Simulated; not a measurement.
ScB2:

```
Sc B
1.0
     3.15000    0.00000    0.00000
    -1.57500    2.72798    0.00000
     0.00000    0.00000    3.52000
Sc B
1 2
Direct
  0.00000 0.00000 0.00000
  0.66667 0.33333 0.50000
  0.33333 0.66667 0.50000
```

```yaml
Program: an electronic-structure code
Task: single point
Functional: PBEsol
Potentials_or_basis: built-in PAW
Cutoff: "420 eV (not typed: the program's choice for these potentials)"
k_mesh: 10 × 10 × 8
Occupations: fermi-dirac, width 0.05 eV
Spin: no spin polarisation
```

On this cell: pressure -4.9 GPa; largest force under 0.003 eV/Å; band gap on the k mesh none (metal or under the smearing width).

The same run follows on a disturbed copy (atoms moved at random, drawn with an rms of 0.05 Å):

```
Sc B
1.0
     3.15000    0.00000    0.00000
    -1.57500    2.72798    0.00000
     0.00000    0.00000    3.52000
Sc B
1 2
Direct
  0.00754 0.99281 0.99273
  0.64789 0.34442 0.50063
  0.34732 0.66109 0.48738
```

Question: What does the disturbed cell give?

Answer: The energy (extrapolated to zero smearing) moves by +47.8 meV/atom; pressure -3.2 GPa; largest force 2.151 eV/Å; band gap on the k mesh none (metal or under the smearing width).

Forces on the atoms (eV/Å):
```
Sc  -0.398  0.222  0.048
B    1.927 -0.894 -0.335
B   -1.529  0.672  0.287
```

Stress tensor (GPa, compression positive):
```
-2.31 -0.16 -0.02
-0.16 -3.56 -0.03
-0.02 -0.03 -3.72
```

Caveats: the PAW data sets come from PBE, with cores solved anew for the run's functional, which leaves a small shift of forces and pressure.

Of two timed runs behind this (PBEsol single point; inputs of 3 atoms), the shorter needed 0.76 s of wall time and the longer 7.8 s, on 2 threads of Arm Neoverse V2. Launch command: `dft run input.yaml --threads 2 --pin off --max-ram 5632MiB --backend cpu --events-out ev --progress --plain --runs-dir out`. The hosts were shared with other jobs. The program was a development build.
